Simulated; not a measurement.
**TeAs2: symmetry broken, then relaxed**

The calculation used an electronic-structure code, DFT PBEsol, scalar-relativistic, plane waves, PAW. Cutoff 420 eV, Γ-centred 8×8×8 k-points, Gaussian smearing of 0.15 eV. No spin polarisation. Energies are free energies at this smearing, counted from the undisturbed cell; pressure is positive in compression.

The undisturbed cell (relaxed at this level; it needn't be the usual structure):

```
CELL_PARAMETERS angstrom
-3.47031 3.47031 2.89906
3.47031 -3.47031 2.89906
3.47031 3.47031 -2.89906
ATOMIC_POSITIONS crystal
Te 0.75000 0.25000 0.50000
Te 0.00000 0.00000 0.00000
As 0.37500 0.62500 0.25000
As 0.37500 0.12500 0.75000
As 0.37500 0.62500 0.75000
As 0.87500 0.62500 0.25000
```

The atoms are displaced (Å, in the unstrained cell):

```
atom ux uy uz
 Te1  -0.064  -0.062  -0.145
 Te2   0.108  -0.028  -0.120
 As3   0.008   0.082   0.215
 As4   0.166  -0.136   0.068
 As5  -0.109   0.136   0.086
 As6  -0.109   0.008  -0.103
```

The atoms are then relaxed in that fixed cell.

Problem. Does the relaxation return to the undisturbed structure?

Solution. No. It ends 49.6 meV/atom below it. The disturbance itself cost 44.0 meV/atom. The final space group reads C2 (tolerance 0.05 Å) and the volume changes by 0.00 %.

Final structure:

```xyz
6
Lattice="-3.4703 3.4703 2.8991 3.4703 -3.4703 2.8991 3.4703 3.4703 -2.8991" Properties=species:S:1:pos:R:3 pbc="T T T"
Te   -0.1100    3.5790    1.4508
Te    6.7469    0.1925    0.0011
As    1.7599    0.0498    1.9102
As    1.9088    3.3178   -0.3704
As    3.4214    1.7106    0.9868
As    0.1542    1.5613    3.2691
```

The relaxation, step by step (energy from the first step):

| step | ΔE (meV/atom) | largest force component (eV/Å) | pressure (GPa) |
| --- | --- | --- | --- |
| 1 | 0.0 | 1.182 | n/a |
| 2 | -51.3 | 0.397 | n/a |
| 3 | -72.5 | 0.404 | n/a |
| 4 | -85.7 | 0.418 | n/a |
| 5 | -92.5 | 0.102 | n/a |
| 6 | -93.6 | 0.026 | n/a |
| 7 | -93.6 | 0.015 | n/a |
| 8 | -93.6 | 0.001 | n/a |

Cost: 3 runs of about 23 core-minutes in all, on Intel Xeon Platinum 8488C (Sapphire Rapids) (shared hosts).